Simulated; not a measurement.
**Compressing SrC2**

The calculation used an electronic-structure code, DFT PBEsol, scalar-relativistic, plane waves, PAW. Settings: 420 eV cutoff, 8×8×4 k-mesh, Gaussian smearing of 0.02 eV, no spin polarisation.

Starting point, cell and atoms relaxed:

```yaml
crystal:
  lattice:
    - [3.47748, -2.18387, -0.01957]
    - [3.47748, 2.18387, -0.01957]
    - [-2.28685, 0.00000, 7.38092]
  atoms:
    - { symbol: Sr, position: [0.82527, 0.17473, 0.25000] }
    - { symbol: Sr, position: [0.17473, 0.82527, 0.75000] }
    - { symbol: C, position: [0.13030, 0.42315, 0.05901] }
    - { symbol: C, position: [0.57685, 0.86970, 0.44099] }
    - { symbol: C, position: [0.86970, 0.57685, 0.94099] }
    - { symbol: C, position: [0.42315, 0.13030, 0.55901] }
```

Cell and atoms are relaxed at each pressure within the symmetry of the start, at zero temperature, so transitions that lower the symmetry aren't seen. The k-mesh given is that at zero pressure and may differ at others. Gaps are Kohn–Sham gaps over the whole zone.

(1) Give the structure at 12 GPa.

Answers

(1)
```yaml
crystal:
  lattice:
    - [3.32039, -1.99533, 0.16316]
    - [3.32039, 1.99533, 0.16316]
    - [-1.79791, 0.00000, 6.94527]
  atoms:
    - { symbol: Sr, position: [0.85049, 0.14951, 0.25000] }
    - { symbol: Sr, position: [0.14951, 0.85049, 0.75000] }
    - { symbol: C, position: [0.15743, 0.43685, 0.05397] }
    - { symbol: C, position: [0.56315, 0.84257, 0.44603] }
    - { symbol: C, position: [0.84257, 0.56315, 0.94603] }
    - { symbol: C, position: [0.43685, 0.15743, 0.55397] }
```
The structure is monoclinic, space group C2/c (No. 15). Conventional cell: a = 6.649 Å, b = 3.991 Å, c = 7.174 Å, α = 90.00°, β = 101.70°, γ = 90.00°. Around Sr (site symmetry 2) lie 10 C at 2.62 to 2.91 Å. C (site symmetry 1) is surrounded by 1 C at 1.25 Å.

Time and hardware: 13 of the runs behind this (inputs of 6 atoms) took 27 s to 5.5 min of wall time each (median 86 s), on one thread of Arm Neoverse V1 or Intel Xeon Platinum 8259CL (Skylake/Cascade Lake). Among them: PBEsol cell relaxation, 86 s. Launch command: `dft run input.yaml --threads 1 --pin off --max-ram 2560MiB --backend cpu --events-out ev --progress --plain --runs-dir out`. The hosts were shared with other jobs. The program was a development build.
